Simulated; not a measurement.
## Notes on a calculation: AgI

Level of theory: DFT, PBE, scalar-relativistic, no spin polarisation; plane waves to 420 eV with PAW datasets, Γ-centred 10×10×10 mesh, 0.05 eV Gaussian smearing. The datasets are the program's generated set soft_2.

The chain of runs began from a cell as deposited in COD, expanded in volume.

The first cell:

```
CELL_PARAMETERS angstrom
0.00000 3.04358 3.04358
3.04358 0.00000 3.04358
3.04358 3.04358 0.00000
ATOMIC_POSITIONS crystal
Ag 0.00000 0.00000 0.00000
I 0.50000 0.50000 0.50000
```

The first steps of the search for zero pressure:

| run | level | k-mesh | kind | V (Å³/atom) | P (GPa) | gap on the mesh (eV) |
| --- | --- | --- | --- | --- | --- | --- |
| 1 | PBE | 10×10×10 | fixed cell | 28.19 | 1.3 | 0.63 |
| 2 | PBE | 10×10×10 | fixed cell | 28.44 | 1.0 | 0.65 |

Q: At which volume does PBE reach zero pressure?

A: 29.18 Å³/atom, about 3.5 % over the start.

The steps that followed:

| run | level | k-mesh | kind | V (Å³/atom) | P (GPa) | E − E(final) (meV/atom) | gap on the mesh (eV) |
| --- | --- | --- | --- | --- | --- | --- | --- |
| 3 | PBE | 10×10×10 | fixed cell | 29.18 | 0.0 | 0.0 | 0.72 |

The final structure (symmetry read at 0.01 Å). It takes space group Fm-3m (No. 225, cubic). Conventional cell: a = 6.157 Å, b = 6.157 Å, c = 6.157 Å, α = 90.00°, β = 90.00°, γ = 90.00°. Ag (site symmetry m-3m) is surrounded by 6 I at 3.08 Å. Around I (site symmetry m-3m) lie 6 Ag at 3.08 Å. (Shells end 15 % past the nearest neighbour.)

- At the final geometry the gap, band path included, is 0.72 eV.
- The equation of state gives B0 = 35 GPa and B0′ = 5.5.
- Against the elements' standard states, run alike and uncorrected, the formation energy is -0.18 eV/atom.

**What lies behind the numbers.**

Formal charges Ag⁺, I⁻ balance and leave closed shells on every ion, so a band insulator is expected, and the gap is 0.72 eV.

Within 0.6 eV of the edges the projected states are 71 % I 5p at the top of the valence band and 90 % Ag 5s at the bottom of the conduction band. The valence edge mixes anion p with metal states, so the bond is partly covalent and the gap isn't a plain transfer from I to Ag.

Shannon's ionic radii give a check on the bond lengths: Ag⁺ with 6 neighbours 1.15 Å + I⁻ 2.20 Å = 3.35 Å against a computed mean of 3.08 Å. The largest miss is -8 %; bonds shorter than the sum are usual where the bond is partly covalent, as with large, soft anions.

Semilocal functionals underestimate band gaps, commonly by a third or more. Spin–orbit coupling, which matters for such heavy elements, is left out.

Cost: 8 of the runs behind this (PBE single point; inputs of 2 atoms) took 1.3 to 8.7 s of wall time each (median 1.4 s), on 2 threads of Arm Neoverse V2. Launch command: `dft run input.yaml --threads 2 --pin off --max-ram 2662MiB --backend cpu --events-out ev --progress --plain --runs-dir out`. The hosts were shared with other jobs. The program was a development build.
